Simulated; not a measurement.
# Vacancy hop by nudged elastic band: CdBiClO2

Input:

```yaml
crystal:
  lattice:
    - [7.60760801, 0.0, 0.0]
    - [0.0, 8.30101344, 0.0]
    - [-1.21422148, 0.0, 5.95263895]
  atoms:
    - { symbol: O, position: [0.86793231, 0.12323123, 0.50935578] }
    - { symbol: O, position: [0.13408029, 0.37583955, 0.49041169] }
    - { symbol: O, position: [0.39576017, 0.12429223, 0.55793897] }
    - { symbol: O, position: [0.59552188, 0.37683689, 0.44245514] }
    - { symbol: Cl, position: [0.81794825, 0.37653789, 0.04022276] }
    - { symbol: Cl, position: [0.17705262, 0.12576753, 0.95912441] }
    - { symbol: Cd, position: [0.91522696, 0.37905078, 0.66082758] }
    - { symbol: Cd, position: [0.09399986, 0.12695181, 0.33793166] }
    - { symbol: Bi, position: [0.59751959, 0.12696351, 0.31028577] }
    - { symbol: Bi, position: [0.40856336, 0.37506073, 0.69133332] }
    - { symbol: O, position: [0.86037433, 0.62365308, 0.51077545] }
    - { symbol: O, position: [0.13472889, 0.87210343, 0.49109053] }
    - { symbol: O, position: [0.39984912, 0.62200077, 0.54791492] }
    - { symbol: Cl, position: [0.81490612, 0.8744755, 0.03507207] }
    - { symbol: Cl, position: [0.18348511, 0.61909251, 0.96382396] }
    - { symbol: Cd, position: [0.9102034, 0.87538866, 0.66140356] }
    - { symbol: Cd, position: [0.09110382, 0.62673068, 0.33818283] }
    - { symbol: Bi, position: [0.59529844, 0.62994749, 0.31245978] }
    - { symbol: Bi, position: [0.40616678, 0.87936439, 0.69127563] }
kpoints:
  mp_grid: { grid: [2, 2, 3] }
magnetization:
  spin_polarized: false
scf:
  occupations: { method: fermi_dirac, width: 0.1 }
hamiltonian:
  pseudopotentials: { kind: paw }
  xc: pbe
basis:
  ecutwfc: 420
neb:
  images: 3
  relax_end_points: true
  climbing: true
  f_tol: 0.1
  max_iterations: 40
  order_check: false
  final_atoms:
    - { symbol: O, position: [0.86793231, 0.12323123, 0.50935578] }
    - { symbol: O, position: [0.13408029, 0.37583955, 0.49041169] }
    - { symbol: O, position: [0.6030884, -0.12588637, 0.44504175] }
    - { symbol: O, position: [0.59552188, 0.37683689, 0.44245514] }
    - { symbol: Cl, position: [0.81794825, 0.37653789, 0.04022276] }
    - { symbol: Cl, position: [0.17705262, 0.12576753, 0.95912441] }
    - { symbol: Cd, position: [0.91522696, 0.37905078, 0.66082758] }
    - { symbol: Cd, position: [0.09399986, 0.12695181, 0.33793166] }
    - { symbol: Bi, position: [0.59751959, 0.12696351, 0.31028577] }
    - { symbol: Bi, position: [0.40856336, 0.37506073, 0.69133332] }
    - { symbol: O, position: [0.86037433, 0.62365308, 0.51077545] }
    - { symbol: O, position: [0.13472889, 0.87210343, 0.49109053] }
    - { symbol: O, position: [0.39984912, 0.62200077, 0.54791492] }
    - { symbol: Cl, position: [0.81490612, 0.8744755, 0.03507207] }
    - { symbol: Cl, position: [0.18348511, 0.61909251, 0.96382396] }
    - { symbol: Cd, position: [0.9102034, 0.87538866, 0.66140356] }
    - { symbol: Cd, position: [0.09110382, 0.62673068, 0.33818283] }
    - { symbol: Bi, position: [0.59529844, 0.62994749, 0.31245978] }
    - { symbol: Bi, position: [0.40616678, 0.87936439, 0.69127563] }
```

Launch command:

```bash
dft run input.yaml --threads 4 --pin off --max-ram 8192MiB --backend cpu --events-out ev --progress --plain --runs-dir out
```

Origin of the cell: a database entry, scaled a little.

The cell is 1×2×1 cells of CdBiClO2 with one O taken out; atom 3 (O) hops into the empty site, 2.78 Å away before the end points are relaxed. All atoms were shaken by about 0.02 Å first.

Output (shortened):

```
Warning: neb: disabling space-group detection — the band's intermediate images generally break the endpoint symmetry, so no spatial operation reduces the k-mesh or symmetrises the density, ex […]
Pseudopotentials: kind: paw
Pseudopotential: O, paw, valence charge 6, recommended cutoff 420 eV (normal), O.paw
Pseudopotential: Cl, paw, valence charge 7, recommended cutoff 420 eV (normal), Cl.paw
Pseudopotential: Cd, paw, valence charge 20, recommended cutoff 420 eV (normal), Cd.paw
Pseudopotential: Bi, paw, valence charge 15, recommended cutoff 420 eV (normal), Bi.paw
Functional definition: PBE
  exchange = pbe_x(kappa = kappa, mu = beta*pi^2/3)
  correlation = pbe_c(beta = beta)
parallel-image band execution: 3 concurrent image workers
NEB image 0
Crystal: 19 atoms, lattice volume = 375.914 Å³
[… 12 lines left out …]
Initial density: superposition of atomic densities (neutral atoms: chi_scale 0, normalization atom), corrected by the library's trained network
Functional: x = pbe(κ = 0.804, μ = 0.219515), c = pbe(β = 0.066725)
SCF iter   1: F=—  HF=-90896.366673 eV  Δρ=3.83e-3  dr2=1.10e-1  defer=6
SCF iter   2: F=—  HF=-90896.352229 eV  Δρ=2.31e-3  dr2=2.57e-2  defer=12
SCF iter   3: F=—  HF=-90896.349104 eV  Δρ=1.59e-3  dr2=1.24e-2  defer=12
[… 4 lines left out …]
SCF iter   8: F=—  HF=-90896.346741 eV  Δρ=2.01e-5  dr2=1.56e-6  defer=12
SCF iter   9: F=—  HF=-90896.346741 eV  Δρ=4.63e-6  dr2=1.09e-7  defer=12
SCF iter  10: F=-90896.346741 eV  HF=-90896.346741 eV  Δρ=1.74e-6  dr2=1.90e-8
NEB iter   1: max|band force component| = 1.431e1 eV/Å  barrier→ = 7.8066 eV  barrier← = 7.8073 eV  Δτ_max = 0.1998 Å  (52 SCF iters)
NEB iter   2: max|band force component| = 5.853e0 eV/Å  barrier→ = 3.3736 eV  barrier← = 3.3743 eV  Δτ_max = 0.1999 Å  (31 SCF iters)
NEB iter   3: max|band force component| = 2.722e0 eV/Å  barrier→ = 1.9703 eV  barrier← = 1.9710 eV  Δτ_max = 0.2000 Å  (29 SCF iters)
NEB iter   4: max|band force component| = 1.158e0 eV/Å  barrier→ = 1.4825 eV  barrier← = 1.4832 eV  Δτ_max = 0.1968 Å  (29 SCF iters)
NEB iter   5: max|band force component| = 3.963e-1 eV/Å  barrier→ = 1.3156 eV  barrier← = 1.3163 eV  CI = image 2  Δτ_max = 0.0983 Å  (29 SCF iters)
NEB iter   6: max|band force component| = 2.454e-1 eV/Å  barrier→ = 1.2426 eV  barrier← = 1.2433 eV  CI = image 2  Δτ_max = 0.0370 Å  (26 SCF iters)
NEB iter   7: max|band force component| = 1.603e-1 eV/Å  barrier→ = 1.2214 eV  barrier← = 1.2221 eV  CI = image 2  Δτ_max = 0.0672 Å  (25 SCF iters)
NEB iter   8: max|band force component| = 1.002e-1 eV/Å  barrier→ = 1.2096 eV  barrier← = 1.2103 eV  CI = image 2  Δτ_max = 0.0358 Å  (25 SCF iters)
NEB iter   9: max|band force component| = 7.495e-2 eV/Å  barrier→ = 1.2078 eV  barrier← = 1.2085 eV  CI = image 2  Δτ_max = 0.0000 Å  (21 SCF iters)
--- NEB band (5 images, 9 band iterations, 267 SCF iterations, 135 more in tests of the images' electronic states and relaxations of end points) ---
  forward barrier  = 1.207833 eV
  backward barrier = 1.208515 eV
  lagrangian_above_aufbau_ev (what the smearing adds, to first order; not taken off the barriers): saddle image -0.060113 eV, end points -0.000582 and -0.000547 eV
  climbing image's point = of an order that was not read
  energies are F+E_penalty+E_count in eV, relative to image 0
  image     s (Å)  Δ vs image 0  max|band force component| (eV/Å)
      0    0.0000      0.000000                                 —
      1    1.0074      0.526807                          7.495e-2
  *   2    2.0145      1.207833                          3.723e-2
      3    3.0259      0.519310                          3.979e-2
      4    4.0374     -0.000682                                 —
```

The converged band:

```csv
image,path over all atoms (Å),ΔF (eV),O x,y,z (Å)
0,0.00,0.000,2.39,1.11,3.18
1,1.01,0.527,2.74,0.72,3.25
2,2.01,1.208,3.24,0.01,3.04
3,3.03,0.519,3.69,-0.71,2.78
4,4.04,-0.001,4.03,-1.12,2.76
```

Highest image (2), forces in eV/Å:

```xyz
19
Lattice="7.608 0.000 0.000 0.000 8.301 0.000 -1.214 0.000 5.953" Properties=species:S:1:pos:R:3:forces:R:3 pbc="T T T" image=2
O     5.948    1.034    2.956    0.002    0.019   -0.015
O     0.592    3.102    3.059   -0.028   -0.006    0.013
O     3.239    0.007    3.037    0.008   -0.010   -0.005
O     3.893    3.085    2.638    0.008   -0.030   -0.027
Cl    6.355    2.980    0.228   -0.002   -0.007    0.006
Cl    0.411    1.056    5.819   -0.004    0.004   -0.009
Cd    6.080    3.164    3.851    0.024   -0.007    0.005
Cd    0.416    1.057    2.094   -0.010    0.010    0.002
Bi    4.296    1.165    1.641   -0.003    0.011    0.031
Bi    2.337    3.214    4.360    0.019    0.020   -0.029
O     5.794    5.222    2.874    0.036    0.007   -0.006
O     0.455    7.289    2.997    0.003   -0.011    0.008
O     2.500    5.225    3.291   -0.020    0.021    0.034
Cl    6.004    7.237    0.147    0.006    0.001    0.000
Cl    0.028    5.286    5.704   -0.006    0.004   -0.003
Cd    5.961    7.266    3.848    0.012   -0.009   -0.002
Cd    0.310    5.166    2.086   -0.033    0.006    0.005
Bi    4.057    5.102    1.565   -0.010   -0.025    0.023
Bi    2.092    7.120    4.329   -0.003    0.004   -0.030
```

Barrier of this path: 1.21 eV forwards, 1.21 eV backwards, after 9 band iterations.

Caveats: no spin, though holes on the anions or broken bonds may carry moments; no spin-orbit coupling, though heavy elements are present; the k mesh is coarse if the cell is a metal; a small cell with a neutral vacancy and no spin, whose shape can make like sites unlike; the cell is held at a rescaled volume, and strain moves barriers; the hop was drawn among near neighbours and need not be the easiest path; few images and a loose tolerance, and neither the top nor the ends were tested for their order.

The run took 7.7 min on 4 threads of Arm Neoverse V2, on a shared host, peak memory 2.2 GiB, from the program's own first density.
